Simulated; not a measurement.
# NiPt3 (Pm-3m): reference runs

Reference runs on NiPt3: the cell as given and a disturbed copy.

All numbers are computed with an electronic-structure code; they aren't measurements. Logs are shortened: lines on timing, memory, paths and dates and some standing lists are left out, and cuts for length are marked.

**1. The structure**

It takes space group Pm-3m (No. 221, cubic). The conventional cell has a = 3.855 Å, b = 3.855 Å, c = 3.855 Å, α = 90.00°, β = 90.00°, γ = 90.00°. Around Pt (site symmetry 4/mmm) lie 8 Pt at 2.73 Å and 4 Ni at 2.73 Å. Ni (site symmetry m-3m) is surrounded by 12 Pt at 2.73 Å.

The cell comes from a database or a generator and needn't be the stable form of this composition.

**2. Single point, PBE, collinear spin, ferromagnetic start**

input.yaml

```yaml
crystal:
  lattice:
    - [3.8550366, 0.0, 0.0]
    - [0.0, 3.8550366, 0.0]
    - [0.0, 0.0, 3.8550366]
  atoms:
    - { symbol: Pt, position: [0.5, 0.5, 0.0] }
    - { symbol: Pt, position: [0.5, 0.0, 0.5] }
    - { symbol: Pt, position: [0.0, 0.5, 0.5] }
    - { symbol: Ni, position: [0.0, 0.0, 0.0], spin: 1.0 }
hamiltonian:
  xc: pbe
  pseudopotentials: { kind: paw }
magnetization:
  spin_polarized: true
kpoints:
  mp_grid: { grid: [7, 7, 7] }
scf:
  occupations: { method: fermi_dirac, width: 0.05 }
output:
  forces: true
  stress: true
  eigenvalues: true
  write_density: true
  write_potential: true
  elf: true
  volumetric_format: npy
```

Potentials or basis: built-in PAW.

The run is started by

```
> dft run input.yaml --threads 2 --pin off --max-ram 5120MiB --backend cpu --events-out ev --progress --plain --runs-dir out
```

The program printed:

```text
Warning: RAYON_NUM_THREADS=2 ignored (pool sized by the plan → 2); use --threads N
Engine: dft, aarch64-unknown-linux-gnu
Pseudopotentials: kind: paw
Pseudopotential: Pt, paw, valence charge 18, recommended cutoff 420 eV (normal), Pt.paw
Pseudopotential: Ni, paw, valence charge 18, recommended cutoff 420 eV (normal), Ni.paw
Functional definition: PBE
  parameter kappa = 0.804
  parameter beta = 0.06672455060314922
  exchange = pbe_x(kappa = kappa, mu = beta*pi^2/3)
  correlation = pbe_c(beta = beta)
Crystal: 4 atoms, lattice volume = 57.291 Å³
Basis set: ecut = 420 eV, 1141 PW (Γ), exchange–correlation on 54×54×54 points (8 copies of the dense FFT grid, shifted against one another)
Bands: 44, of which v1, the nominal top of the filled ones, is band 36 counted from 1 (35 counted from 0)
Symmetry: 48 space group operations
Space group: Pm-3m (ITA 221), of the structure as read, at distance tolerance 3.9e-5 Å
Magnetic group: BNS 221.92 (UNI 1594), of the structure as read, at distance tolerance 3.9e-5 Å
k-points: 20 of 343
Non-local potential: Pt, projectors of the file, l = 0: 3, l = 1: 2, l = 2: 2, l = 3: 1
Non-local potential: Ni, projectors of the file, l = 0: 3, l = 1: 2, l = 2: 3, l = 3: 1
PAW form: soft (Blöchl's): semilocal exchange-correlation on the pseudo side does not see the compensation charge
PAW one-centre angular grid: Pt, 590 points (default); XC on 64 Gauss nodes
PAW one-centre angular grid: Ni, 590 points (default); XC on 64 Gauss nodes
Initial density: superposition of atomic densities (chi_scale 0.1, normalization cell)
Starting moments: Σ|m| = 1 μB on 1 of 4 sites
Initial wavefunctions: pseudopotential atomic-orbital guess
Functional: x = pbe(κ = 0.804, μ = 0.2195149727645171), c = pbe(β = 0.06672455060314922)
SCF iter   1: F=—  HF=-43408.668603 eV  |F-HF|=—  |Δ(HF+E_count)|=         —  Δρ=8.30e-2 (↑4.93e-2 ↓8.30e-2)  dr2=9.82e0  dr2_m=5.76e-1  M=0.530 μB ∫|m|=0.565 μB  β_m=0.30  ethr=3.10e-3  ⟨swp⟩=5.9  Hψ=5668  notcnv=0  defer=16
Mixer restart at iter 1: flushing history
preconditioner: auto → Kerker (q_TF=auto, 2.834 Å⁻¹)  [metal: Δε(μ)=0.006 eV  Ē_g=8.573 eV  σ=0.050 eV  W_gap=0.03  n_scr=26 (ndim 8)  ℏωp=31.0 eV  f_vac=0.000  D(μ)=6.16/eV (n_scr^D=80)]
spin=Collinear: Kerker preconditioning applied to the charge; magnetization (m = ρ↑ − ρ↓) channel mixes plain (no charge-response kernel on spin).
SCF iter   2: F=—  HF=-43409.030567 eV  |F-HF|=—  |Δ(HF+E_count)|=   3.62e-1  Δρ=4.28e-2 (↑3.15e-2 ↓4.28e-2)  dr2=3.38e0  dr2_m=1.45e-1  M=0.661 μB ∫|m|=0.708 μB  β_m=0.46  ethr=3.10e-3  ⟨swp⟩=2.1  Hψ=2765  notcnv=0  defer=64
SCF iter   3: F=—  HF=-43409.057869 eV  |F-HF|=—  |Δ(HF+E_count)|=   2.73e-2  Δρ=3.69e-2 (↑1.39e-2 ↓3.69e-2)  dr2=1.58e0  dr2_m=8.45e-2  M=0.573 μB ∫|m|=0.638 μB  β_m=0.41  ethr=3.10e-3  ⟨swp⟩=2.1  Hψ=2882  notcnv=0  defer=63
SCF iter   4: F=—  HF=-43409.089003 eV  |F-HF|=—  |Δ(HF+E_count)|=   3.11e-2  Δρ=7.47e-3 (↑7.47e-3 ↓7.15e-3)  dr2=1.54e-1  dr2_m=1.10e-3  M=0.723 μB ∫|m|=0.797 μB  β_m=0.70  ethr=2.20e-3  ⟨swp⟩=2.0  Hψ=2319  notcnv=0  defer=66
SCF iter   5: F=—  HF=-43409.056023 eV  |F-HF|=—  |Δ(HF+E_count)|=   3.30e-2  Δρ=9.81e-3 (↑1.83e-3 ↓9.81e-3)  dr2=2.92e-2  dr2_m=1.39e-2  M=0.863 μB ∫|m|=0.954 μB  β_m=0.85  ethr=2.14e-4  ⟨swp⟩=2.7  Hψ=3251  notcnv=0  defer=68
SCF iter   6: F=—  HF=-43409.071428 eV  |F-HF|=—  |Δ(HF+E_count)|=   1.54e-2  Δρ=9.72e-3 (↑2.18e-3 ↓9.72e-3)  dr2=4.85e-2  dr2_m=1.02e-2  M=0.922 μB ∫|m|=1.021 μB  β_m=0.93  ethr=4.06e-5  ⟨swp⟩=1.4  Hψ=1910  notcnv=0  defer=67
SCF iter   7: F=—  HF=-43409.068820 eV  |F-HF|=—  |Δ(HF+E_count)|=   2.61e-3  Δρ=2.16e-3 (↑6.58e-4 ↓2.16e-3)  dr2=3.68e-3  dr2_m=3.60e-4  M=0.903 μB ∫|m|=1.010 μB  β_m=0.96  ethr=4.06e-5  ⟨swp⟩=2.0  Hψ=3285  notcnv=0  defer=67
SCF iter   8: F=—  HF=-43409.069298 eV  |F-HF|=—  |Δ(HF+E_count)|=   4.78e-4  Δρ=1.13e-3 (↑2.59e-4 ↓1.13e-3)  dr2=8.91e-4  dr2_m=1.15e-4  M=0.902 μB ∫|m|=1.009 μB  β_m=0.95  ethr=5.11e-6  ⟨swp⟩=1.0  Hψ=2050  notcnv=0  defer=67
SCF iter   9: F=—  HF=-43409.069270 eV  |F-HF|=—  |Δ(HF+E_count)|=   2.84e-5  Δρ=6.90e-5 (↑3.27e-5 ↓6.90e-5)  dr2=2.39e-6  dr2_m=1.03e-6  M=0.908 μB ∫|m|=1.015 μB  β_m=0.98  ethr=1.24e-6  ⟨swp⟩=2.0  Hψ=1956  notcnv=0  defer=67
SCF iter  10: F=—  HF=-43409.069268 eV  |F-HF|=—  |Δ(HF+E_count)|=   1.44e-6  Δρ=3.46e-5 (↑6.91e-6 ↓3.46e-5)  dr2=8.27e-7  dr2_m=1.14e-7  M=0.908 μB ∫|m|=1.016 μB  β_m=0.99  ethr=3.32e-9  ⟨swp⟩=2.0  Hψ=2484  notcnv=0  defer=67
SCF iter  11: F=—  HF=-43409.069268 eV  |F-HF|=—  |Δ(HF+E_count)|=   2.11e-7  Δρ=4.26e-5 (↑6.17e-6 ↓4.26e-5)  dr2=1.11e-6  dr2_m=2.05e-7  M=0.908 μB ∫|m|=1.016 μB  β_m=0.99  ethr=1.15e-9  ⟨swp⟩=1.0  Hψ=1760  notcnv=0  defer=67
SCF iter  12: F=—  HF=-43409.069268 eV  |F-HF|=—  |Δ(HF+E_count)|=   5.60e-8  Δρ=2.98e-6 (↑2.98e-6 ↓2.86e-6)  dr2=1.44e-8  dr2_m=3.62e-11  M=0.908 μB ∫|m|=1.016 μB  β_m=0.78  ethr=1.15e-9  ⟨swp⟩=1.9  Hψ=1933  notcnv=0  defer=67
SCF iter  13: F=-43409.069268 eV  HF=-43409.069268 eV  |F-HF|=1.46e-11  |Δ(HF+E_count)|=   1.16e-9  Δρ=3.52e-7 (↑3.21e-7 ↓3.52e-7)  dr2=5.47e-11  dr2_m=4.36e-11  M=0.908 μB ∫|m|=1.016 μB  ethr=2.00e-11  ⟨swp⟩=10.4  Hψ=10793  notcnv=0
SCF 1 converged in 13 iterations: F = -43409.069268 eV  dr2 = 5.47e-11
SCF converged after 13 iterations
Magnetization: 0.9084 μB (36.4542 up, 35.5458 down)
Absolute magnetization: 1.0164 μB (∫|ρ↑−ρ↓|, with the PAW one-centre terms)
Spin contamination: 0.0307 ħ² per cell (⟨S²⟩ above its minimum at these occupations)
Per-site moments (μB) at R_I (Å): [(0.10543120782997784, 1.1244430401527121), (0.10543120782997775, 1.1244430401527121), (0.10543120782997782, 1.1244430401527121), (0.6399656680736161, 1.1244430401527121)]
Free energy (F): -43409.069268 eV
Harris-Foulkes:  -43409.069268 eV  (|F-HF|=1.46e-11)
Internal energy: -43409.020314 eV  (E = F + TS)
E sigma→0 (E₀):  -43409.044791 eV
Entropy (-TS):   -0.048955 eV (-12.239 meV/atom)
Fermi energy:    21.853360 eV
--- Per-component energies (eV) ---
  E_band       = -683.897280
  E_kinetic    = 2195.337018
  E_local      = -8057.678705  (includes V_loc(G=0)·N_el)
  E_nonlocal   = 1238.740560
  E_hartree    = 3177.605876
  E_xc         = -870.375739
  E_vxc        = -1018.197931  (∫ρ·V_xc dr)
  E_paw        = -29995.165185  (= ΣΔE_a)
  E_vpaw       = -1397.310985  (= ΣTr[D̂ρ^β])
  E_aug_tail   = 0.001084  (compensation charges beyond the density's cutoff)
  E_ewald      = -11097.485224
  E_smearing   = -0.048955  (= −TS)
  E_closure    = 0.000000  (closes the sum)
  Σ components = -43409.069268   (vs F -43409.069268, Δ=0.00e0)
--- Forces (eV/Å), atoms counted from 1 ---
  atom   1  Pt     0.00000000     0.00000000     0.00000000
  atom   2  Pt     0.00000000    -0.00000000     0.00000000
  atom   3  Pt     0.00000000    -0.00000000     0.00000000
  atom   4  Ni     0.00000000    -0.00000000    -0.00000000
  max |Σ_I F_I| component: 1.18e-28 eV/Å
--- Stress (GPa, compression-positive) ---
        4.073694       0.000000      -0.000000
        0.000000       4.073694       0.000000
        0.000000       0.000000       4.073694
  P = ⅓ Tr σ = 4.0737 GPa (40.737 kbar)
--- Band table (eV; the first three rows and the last of 40) ---
  k-point 0 ↑: bands = ["-81.4693", "-76.7314", "-76.6888", "-76.6888", "-41.8673", "-41.8673", "-41.8673", "-31.1507", "-31.1507", "-31.1507", "-30.8764", "-30.8764", "-30.8764", "-30.7663", "-30.7663", "-30.7663", "11.9148", "14.5788", "15.6289", "15.6289", "15.6289", "15.6703", "15.6703", "18.7069", "18.7069", "18.7069", "20.4465", "20.4465", "21.5168", "21.5168", "21.5492", "21.5492", "21.5492", "22.0935", "22.5460", "22.5460", "22.5460", "23.7192", "23.7192", "23.7192", "30.6450", "30.6450", "31.3745", "32.8843"]
  k-point 1 ↑: bands = ["-81.4693", "-76.7295", "-76.6906", "-76.6887", "-41.8673", "-41.8672", "-41.8672", "-31.1405", "-31.1405", "-31.1332", "-30.8794", "-30.8794", "-30.8771", "-30.7862", "-30.7738", "-30.7738", "12.1849", "14.7559", "15.7173", "15.7239", "15.7880", "15.7880", "15.8895", "18.5666", "18.7856", "18.7856", "20.2856", "20.5006", "20.9191", "20.9191", "21.2941", "21.4250", "21.5448", "21.7907", "21.7907", "21.8566", "22.5467", "22.5485", "25.0107", "25.0107", "30.3560", "30.5283", "32.4888", "32.9925"]
  k-point 2 ↑: bands = ["-81.4693", "-76.7245", "-76.6957", "-76.6887", "-41.8673", "-41.8672", "-41.8672", "-31.1150", "-31.1150", "-31.0839", "-30.8894", "-30.8894", "-30.8789", "-30.8409", "-30.7903", "-30.7903", "12.9469", "15.2043", "15.8050", "15.9517", "16.2533", "16.2533", "16.4858", "18.2172", "18.9214", "18.9214", "19.7297", "19.7297", "19.7910", "20.5469", "20.6521", "20.8122", "20.9434", "21.0577", "21.0577", "21.4459", "21.5363", "22.5482", "26.9031", "26.9031", "29.5413", "30.2526", "32.3121", "32.3121"]
  k-point 19 ↓: bands = ["-80.6916", "-76.6401", "-76.6380", "-76.6380", "-41.1096", "-41.1096", "-41.1095", "-31.2337", "-30.9768", "-30.9749", "-30.9749", "-30.7694", "-30.7694", "-30.6671", "-30.6671", "-30.6655", "14.9786", "15.0971", "15.1965", "15.1965", "17.9212", "17.9212", "18.1264", "18.5425", "18.8892", "18.8892", "19.4597", "19.4597", "20.4797", "20.4797", "20.5348", "20.8119", "21.8253", "21.8253", "21.9184", "21.9184", "22.1694", "22.7447", "23.0203", "23.0203", "27.6275", "27.6275", "28.2227", "29.1599"]
```

It took 5.8 s on 2 threads of Arm Neoverse V1, shared host; peak memory 0.4 GiB.

What came out:

| Property | Result |
| --- | --- |
| Free energy | -43409.0693 eV |
| Pressure | 4.1 GPa |
| Band gap on the k mesh | none (metal or under the smearing width) |
| Net moment | 0.91 μB per cell |
| Absolute moment | 1.02 μB per cell |
| Site moments | Pt +0.11; Ni +0.64 μB |

Levels at points of the mesh, in eV from the Fermi level:
Spin up:
```tsv
k point	band 33	band 34	band 35	band 36	band 37	band 38	band 39	band 40
(0.00, 0.00, 0.00)	-0.30	0.24	0.69	0.69	0.69	1.87	1.87	1.87
```
Spin down:
| k point | band 34 | band 35 | band 36 | band 37 | band 38 | band 39 |
| --- | --- | --- | --- | --- | --- | --- |
| (0.00, 0.00, 0.00) | 0.30 | 0.77 | 0.77 | 0.77 | 1.86 | 1.86 |

The run has no spin-orbit coupling, so splittings on Pt are missing.

**3. Single point, PBE, collinear spin, ferromagnetic start (atoms moved at random, drawn with an rms of 0.05 Å)**

input.yaml

```yaml
crystal:
  lattice:
    - [3.8550366, 0.0, 0.0]
    - [0.0, 3.8550366, 0.0]
    - [0.0, 0.0, 3.8550366]
  atoms:
    - { symbol: Pt, position: [0.519001, 0.506654, 0.002982] }
    - { symbol: Pt, position: [0.50114, -0.001259, 0.496898] }
    - { symbol: Pt, position: [-0.013391, 0.499065, 0.490584] }
    - { symbol: Ni, position: [0.00189, 0.007604, -0.006104], spin: 1.0 }
hamiltonian:
  xc: pbe
  pseudopotentials: { kind: paw }
magnetization:
  spin_polarized: true
kpoints:
  mp_grid: { grid: [7, 7, 7] }
scf:
  occupations: { method: fermi_dirac, width: 0.05 }
output:
  forces: true
  stress: true
  eigenvalues: true
```

Potentials or basis: built-in PAW.

The run is started by

```
> dft run input.yaml --threads 2 --pin off --max-ram 5120MiB --backend cpu --events-out ev --progress --plain --runs-dir out
```

Run time: 66 s. Hardware: 2 threads of Arm Neoverse V1, shared host; peak memory 0.79 GiB.

It converged, with:

| Quantity | Value |
| --- | --- |
| Free energy | -43408.9640 eV |
| Pressure | 5.3 GPa |
| Largest force | 1.640 eV/Å |
| Band gap on the k mesh | none (metal or under the smearing width) |
| Net moment | 0.90 μB per cell |
| Absolute moment | 1.01 μB per cell |
| Site moments | Pt +0.11, +0.10; Ni +0.64 μB |

Forces in eV/Å, atoms in the order of the input:
```
Pt  -1.279 -0.222 -0.645
Pt  -0.510  0.266  0.172
Pt   1.568  0.082  0.476
Ni   0.221 -0.126 -0.003
```

Stress tensor (GPa, compression positive):
```
 5.32 -0.13  0.76
-0.13  4.65  0.09
 0.76  0.09  5.78
```

Levels at points of the mesh, in eV from the Fermi level:
Spin up:
```csv
k point,band 32,band 33,band 34,band 35,band 36,band 37,band 38,band 39,band 40,band 41
"(0.00, 0.00, 0.00)",-0.31,-0.30,0.20,0.64,0.67,0.68,1.87,1.88,1.97,8.73
```
Spin down:
| k point | band 33 | band 34 | band 35 | band 36 | band 37 | band 38 | band 39 | band 40 |
| --- | --- | --- | --- | --- | --- | --- | --- | --- |
| (0.00, 0.00, 0.00) | 0.29 | 0.29 | 0.71 | 0.75 | 0.76 | 1.86 | 1.87 | 1.97 |
